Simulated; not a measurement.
Runs of the program on Pd. It takes space group Fm-3m (No. 225, cubic). The conventional cell has a = 3.893 Å, b = 3.893 Å, c = 3.893 Å, α = 90.00°, β = 90.00°, γ = 90.00°. Pd (site symmetry m-3m) has 12 Pd at 2.75 Å as nearest neighbours.

| task | level | cell | cutoff (eV) | smearing | pressure (GPa) | relaxed volume (Å³/atom) |
| --- | --- | --- | --- | --- | --- | --- |
| relaxation of cell and atoms | PBEsol+D4 | relaxed | - | fermi-dirac 0.05 eV | 0.0 | 14.33 |
| single point | PBE | as given | 266 | gaussian 0.022 eV | 6.8 | - |
| band structure | r2SCAN | as given | 266 | fermi-dirac 0.05 eV | (b) | - |
| relaxation of cell and atoms | RPBE | relaxed | - | fermi-dirac 0.05 eV | 0.0 | 15.74 |
| relaxation of cell and atoms | PBEsol | relaxed | - | fermi-dirac 0.05 eV | 0.0 | (a) |

Alike in all rows: potentials or basis all-electron LAPW, scalar-relativistic; no spin polarisation; k mesh 12 × 12 × 12; basis error allowed 0.001 eV/atom.

Estimate the missing entries.

(a) 14.53; (b) 2.1.

Cost: 5 timed runs behind this took 4.4 to 16 s of wall time each (median 11 s), on one thread of Intel Xeon 6975P-C (Granite Rapids). For example: PBE single point, 4.4 s; PBEsol+D4 cell relaxation, 16 s. The times give a sense of scale, and aren't a controlled comparison. The hosts were shared, and the program was a development build.
